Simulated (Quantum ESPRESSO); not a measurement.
# CdS (Greenockite) in Quantum ESPRESSO: the effect of exact exchange

CdS (Greenockite):

```
CELL_PARAMETERS angstrom
4.15000 0.00000 0.00000
-2.07500 3.59401 0.00000
0.00000 0.00000 6.73700
ATOMIC_POSITIONS crystal
Cd 0.66667 0.33333 0.50000
Cd 0.33333 0.66667 0.00000
S 0.66667 0.33333 0.87500
S 0.33333 0.66667 0.37500
```

Alike in all runs:

| Property | Result |
| --- | --- |
| Program | Quantum ESPRESSO 7.5 |
| Task | single point |
| Functional | PBE0 |
| Potentials or basis | SG15 PBE 1.2 |
| Cutoff | 952 eV |
| Density cutoff | 3810 eV |
| k mesh | 2 × 2 × 1 |
| Occupations | fixed |
| Spin | no spin polarisation |

```tsv
exact exchange	gap on the mesh (eV)
0.05	1.48
0.1	1.85
0.15	?
0.25	2.93
0.35	3.65
0.5	4.76
```

Problem. What does the run with exact exchange 0.15 give?

Solution. gap on the mesh 2.21 eV.

Worked out: A straight line through the other rows of the gap on the mesh, of slope 7.27 eV per unit of exact exchange, gives 2.21 eV, against the run's 2.21.

Caveats: all runs use coarse meshes; the mesh is coarse for exact exchange, which widens gaps.

Run times: 6 timed runs behind this (PBE0 single point; inputs of 4 atoms) needed 29 to 45 s of wall time each (median 31 s), on 2 MPI ranks of Arm Neoverse V2. The hosts were shared, so the times are rough.
